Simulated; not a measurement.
# SnS under changes of volume

One of the cells (24.192 Å³/atom); the others are scaled copies at fixed shape and fractional positions:

```
CELL_PARAMETERS angstrom
11.20000 0.00000 0.00000
0.00000 3.98700 0.00000
0.00000 0.00000 4.33400
ATOMIC_POSITIONS crystal
Sn 0.88060 0.75000 0.88020
Sn 0.61940 0.25000 0.38020
Sn 0.38060 0.75000 0.61980
Sn 0.11940 0.25000 0.11980
S 0.14920 0.75000 0.52070
S 0.35080 0.25000 0.02070
S 0.64920 0.75000 0.97930
S 0.85080 0.25000 0.47930
```

* Program: an electronic-structure code
* Functional: PBEsol
* Potentials or basis: built-in PAW
* Cutoff: 420 eV (not typed: the program's choice for these potentials)
* k mesh: 3 × 7 × 6
* Occupations: fermi-dirac, width 0.05 eV
* Spin: no spin polarisation

```csv
volume (Å³/atom),energy over the lowest point (meV/atom),pressure (GPa),gap on the mesh (eV),largest force (eV/Å)
22.740,?,?,?,?
23.224,3.25,1.8,0.79,0.321
23.708,0.00,0.4,0.84,0.176
24.192,0.63,-0.8,0.89,0.068
24.675,4.75,-1.9,0.94,0.086
25.159,12.01,-2.9,0.99,0.206
25.643,22.07,-3.8,1.02,0.318
```

Problem. What does the run at 22.740 Å³/atom give?

Solution. Energy over the lowest point 10.82 meV/atom; pressure 3.3 GPa; gap on the mesh 0.72 eV; largest force 0.474 eV/Å.

Worked out: A Birch-Murnaghan fit of order 3 (a polynomial in V^(-2/3)) to the other rows has its minimum at 23.86 Å³/atom with B0 = V·E''(V) = 61 GPa and B' = 4.4 at fixed shape and positions, which overstates the stiffness. It gives 10.85 meV/atom at 22.740 Å³/atom, against the run's 10.82, and -dE/dV = 3.3 GPa, against 3.3. A straight line through the other rows of the gap, of slope 2.38 eV per unit of ln V, extrapolates to 0.74 eV, against the run's 0.72.

Energies are extrapolated to zero smearing.

Caveats: odd divisions of the mesh miss points on the zone boundary, where band edges often lie, so the gap on the mesh can be too wide; spin-orbit coupling is left out, which moves the levels of the heavy elements; the PAW data sets come from PBE, with cores solved anew for the run's functional, which leaves a small shift of forces and pressure.

A mesh can miss the band edges.

Timing: 7 timed runs behind this (PBEsol single point; inputs of 8 atoms) took 10 to 14 s of wall time each (median 11 s), on 2 threads of Arm Neoverse V1. Launch command: `dft run input.yaml --threads 2 --pin off --max-ram 5120MiB --backend cpu --events-out ev --progress --plain --runs-dir out`. The hosts were shared with other jobs. The program was a development build.
